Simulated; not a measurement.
The system is NaNiO2.

```
Ni Na O
1.0
     2.66500   -1.43000    0.00000
     2.66500    1.43000    0.00000
    -1.95766    0.00000    5.23600
Ni Na O
1 1 2
Direct
  0.00000 0.00000 0.00000
  0.50000 0.50000 0.50000
  0.72200 0.72200 0.20500
  0.27800 0.27800 0.79500
```

Base run:

- Program: an electronic-structure code
- Functional: PBE
- Potentials or basis: built-in PAW
- Cutoff: 420 eV (not typed: the program's choice for these potentials)
- k mesh: 11 × 11 × 5
- Occupations: gaussian, width 0.011 eV
- Spin: collinear spin, ferromagnetic start
- Starting moments: [1.0, 0.0, 0.0, 0.0] μB

Its results: band gap on the k mesh none (metal or under the smearing width); pressure -0.3 GPa; net moment 1.00 μB per cell; site moments Ni +0.73; Na +0.00; O +0.11 μB; largest force 0.938 eV/Å.

Problem. The run is repeated on the same cell with these changes: functional from PBE to LDA; occupations from gaussian, width 0.011 eV to fermi-dirac, width 0.05 eV. What comes out?

Solution. Band gap on the k mesh none (metal or under the smearing width); pressure -13.2 GPa; net moment 1.00 μB per cell; site moments Ni +0.69; Na +0.00; O +0.13 μB; largest force 1.437 eV/Å.

Caveats: a cell with one magnetic atom can't hold antiferromagnetic order, which such compounds often take; semilocal functionals often make such compounds metallic where correlation or magnetic order opens a gap, which also shifts bond lengths; the PAW data sets come from PBE, with cores solved anew for the run's functional, which leaves a small shift of forces and pressure (some runs); forces of over 1 eV/Å show positions far from the minimum, so gaps and moduli don't describe the material at rest (some runs).

Wall times with 4 atoms in the input: PBE single point, 6.3 s; LDA band structure, 11 s. They ran on 2 threads of Intel Xeon 6975P-C (Granite Rapids). Launch command: `dft run input.yaml --threads 2 --pin off --max-ram 5632MiB --backend cpu --events-out ev --progress --plain --runs-dir out`. The times give a sense of scale, and aren't a controlled comparison. The hosts were shared with other jobs. The program was a development build.
